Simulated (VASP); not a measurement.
Runs of VASP 6.6.1 on TaS2. The cell holds a slab with vacuum, 3 atoms: a = 3.340 Å, b = 3.340 Å, c = 20.790 Å, α = 90.00°, β = 90.00°, γ = 120.00°. 

| task | potentials or basis | spin | cell | k mesh | cutoff (eV) | mesh quality | gap on the mesh (eV) | largest force (eV/Å) | work function (eV) |
| --- | --- | --- | --- | --- | --- | --- | --- | --- | --- |
| single point | VASP PAW PBE potentials, release 64 (Ta_pv, S) | off | as given | 18 × 18 × 1 | 700 | not flagged | none | 0.01 | 5.92 |
| single point | VASP PAW PBE potentials, release 64 (Ta, S) | off | as given | 18 × 18 × 1 | 500 | not flagged | none | 0.05 | 5.92 |
| single point | VASP PAW PBE potentials, release 64 (Ta_pv, S) | off | as given | 6 × 6 × 1 | 520 | coarse | none | 0.07 | (a) |
| relaxation of shape and atoms at fixed volume | VASP PAW PBE potentials, release 64 (Ta_pv, S) | off | atoms relaxed at fixed volume | 12 × 12 × 1 | 520 | not flagged | none | - | - |
| single point | VASP PAW PBE potentials, release 64 (Ta_pv, S) | SOC, no magnetisation | as given | 12 × 12 × 1 | 520 | not flagged | - | 0.01 | 5.90 |
| single point | VASP PAW PBE potentials, release 64 (Ta_pv, S) | off | as given | 12 × 12 × 1 | 520 | not flagged | none | - | 5.91 |
| single point | VASP PAW PBE potentials, release 64 (Ta_pv, S) | off | as given | 18 × 18 × 1 | 520 | not flagged | none | 0.01 | 5.91 |

Alike in all rows: level PBE; smearing gaussian 0.05 eV.

**Question.** Estimate the missing entries.

**Answer.** (a) 5.89.

Caveats: some runs use coarse meshes.

A k mesh can miss the band edges, and rows without SOC leave out spin-orbit coupling on Ta.

A gap of «none» marks a metal or a gap under the smearing width.

The runs don't all hold the same shells in valence.

Wall times with 3 atoms in the input: PBE single point (5 runs), 51 s to 4 min each; PBE relaxation, 4.9 min; PBE single point with spin-orbit coupling, 14 min. They ran on one MPI rank of Intel Xeon Platinum 8559C (Emerald Rapids). Launch command of the longest: `mpirun -np 1 vasp_ncl > vasp.out`. Each time covers all that its run computed. The hosts were shared, so the times are rough.
